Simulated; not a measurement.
**BW: the effect of functional**

The system is BW.

```
W B
1.0
     1.60171   -4.29693    0.00000
     1.60171    4.29693    0.00000
     0.00000    0.00000    3.13586
W B
2 2
Direct
  0.14461 0.85539 0.25000
  0.85539 0.14461 0.75000
  0.43898 0.56102 0.25000
  0.56102 0.43898 0.75000
```

The cell comes from a database or a generator and needn't be the stable form of this composition.

The cell isn't the ideal one: volume scaled by 1.04.

Alike in all runs:

* Program: an electronic-structure code
* Task: single point
* Potentials or basis: built-in PAW
* k mesh: 9 × 9 × 9
* Occupations: fermi-dirac, width 0.05 eV
* Spin: no spin polarisation

Task: One run gave: pressure -16.3 GPa; largest force 0.10 eV/Å. Which functional did it use?
A. LDA
B. r2SCAN
C. PBEsol

Result: C.

```tsv
functional	cutoff	pressure (GPa)	largest force (eV/Å)
LDA	420 eV (not typed: the program's choice for these potentials)	-22.0	0.13
PBEsol	420 eV (not typed: the program's choice for these potentials)	-16.3	0.10
r2SCAN	500 eV (not typed: the program's choice for these potentials)	-14.0	0.11
```

Caveats: the PAW data sets come from PBE, with cores solved anew for the run's functional, which leaves a small shift of forces and pressure.

Wall times with 4 atoms in the input: LDA single point, 4.8 s; PBEsol single point, 6.9 s; r2SCAN single point, 12 s. They ran on one thread of Intel Xeon at 2.3 GHz. Launch command: `dft run input.yaml --threads 1 --pin off --max-ram 3584MiB --backend cpu --events-out ev --progress --plain --runs-dir out`. This isn't a like-for-like benchmark. The hosts were shared, and the program was a development build.
